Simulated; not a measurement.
**Energy landscape near a ScGa$_{3}$ structure**

These are results of DFT PBE, scalar-relativistic, plane waves, PAW, not measurements.

Settings: cutoff 420 eV, Γ-centred mesh 10×10×10 on the computed 4-atom cell, Gaussian smearing of 0.10 eV; no spin polarisation.

Reference cell:

```
Sc Ga
1.0
     4.09500    0.00000    0.00000
     0.00000    4.09500    0.00000
     0.00000    0.00000    4.09500
Sc Ga
1 3
Direct
  0.00000 0.00000 0.00000
  0.00000 0.50000 0.50000
  0.50000 0.00000 0.50000
  0.50000 0.50000 0.00000
```

Each variant moves atoms of this cell by the vectors given, if any (Å), and then applies a symmetric strain (tensor components, Cartesian axes). The reference cell isn't relaxed at this level. Energies are per atom at zero smearing, counted from the lowest variant. Pressure is positive in compression.

1. strain (xx yy zz yz xz xy, %) -3.55 -3.55 -3.55 0.00 0.00 0.00
2. strain (xx yy zz yz xz xy, %) -1.01 -1.01 -1.01 0.00 0.00 0.00
3. strain (xx yy zz yz xz xy, %) 1.08 2.18 2.99 0.42 0.68 0.29; moves: Sc1 (-0.054, -0.061, 0.065); Ga2 (-0.033, 0.007, -0.095); Ga3 (0.019, -0.010, -0.053); Ga4 (0.067, 0.065, 0.084)
4. strain (xx yy zz yz xz xy, %) 2.18 2.18 2.18 0.00 0.00 0.00
5. strain (xx yy zz yz xz xy, %) 3.58 3.58 3.58 0.00 0.00 0.00

```
variant  ΔE (meV/atom) P (GPa) largest force (eV/Å) gap on mesh (eV) space group
      1           62.8    12.24                  0.00                 0        Pm-3m
      2            1.3     4.00                  0.00                 0        Pm-3m
      3              ?        ?                     ?                 ?            ?
      4            0.0    -3.07                  0.00                 0        Pm-3m
      5           20.1    -5.26                  0.00                 0        Pm-3m
```

Question: Give the withheld rows.

Answer:
```
variant  ΔE (meV/atom) P (GPa) largest force (eV/Å) gap on mesh (eV) space group
      3           43.4    -1.65                  1.25                 0           P1
```

Timing: 5 timed runs behind this (PBE single point; inputs of 4 atoms) needed 12 s to 2.8 min of wall time each (median 16 s), on one thread (processor not recorded). Launch command: `dft run input.yaml --threads 1 --pin off --max-ram 1331MiB --backend cpu --events-out ev --progress --plain --runs-dir out`. The program was a development build.
